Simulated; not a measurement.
MgTe:

```
CELL_PARAMETERS angstrom
0.00000 2.97240 2.97240
2.97240 0.00000 2.97240
2.97240 2.97240 0.00000
ATOMIC_POSITIONS crystal
Te 0.50000 0.50000 0.50000
Mg 0.00000 0.00000 0.00000
```

The cell comes from a database or a generator and needn't be the stable form of this composition.

- Program: an electronic-structure code
- Task: relaxation of cell and atoms
- Functional: RPBE
- Potentials or basis: built-in PAW
- Cutoff: 420 eV (not typed: the program's choice for these potentials)
- k mesh: 8 × 8 × 8
- Occupations: fermi-dirac, width 0.05 eV
- Spin: no spin polarisation

At the start: volume 26.26 Å³/atom.

Problem. How do energy, volume and symmetry change on relaxing?

Solution. It ends after 4 steps and the volume is 27.50 Å³/atom (+4.7 %); space group Fm-3m (No. 225, to 0.05 Å).

The path:
| step | energy change (eV) | largest force (eV/Å) | volume (Å³) |
| --- | --- | --- | --- |
| 1 | 0.0000 | 0.0000 | 52.52 |
| 2 | -0.0141 | 0.0000 | 55.68 |
| 3 | -0.0154 | 0.0000 | 55.01 |
| 4 | -0.0156 | 0.0000 | 55.01 |

Final structure:
```cif
data_structure
_symmetry_space_group_name_H-M 'P 1'
_symmetry_Int_Tables_number 1
_cell_length_a 4.2689
_cell_length_b 4.2689
_cell_length_c 4.2689
_cell_angle_alpha 60.000
_cell_angle_beta 60.000
_cell_angle_gamma 60.000
_cell_volume 55.01
loop_
_atom_site_label
_atom_site_type_symbol
_atom_site_fract_x
_atom_site_fract_y
_atom_site_fract_z
_atom_site_occupancy
Te1 Te 0.50000 0.50000 0.50000 1
Mg1 Mg 0.00000 0.00000 0.00000 1
```

Caveat: the plane-wave basis is chosen anew once the cell has moved, so the energies of steps on either side of that aren't comparable; the PAW data sets come from PBE, with cores solved anew for the run's functional, which leaves a small shift of forces and pressure.

Time and hardware: the RPBE cell relaxation behind this (2 atoms in its input) took 3.5 s of wall time on 2 threads of Arm Neoverse V2, with a peak memory of 0.32 GiB. Command: `dft run input.yaml --threads 2 --pin off --max-ram 5632MiB --backend cpu --events-out ev --progress --plain --runs-dir out`. The host was shared, and the program was a development build.
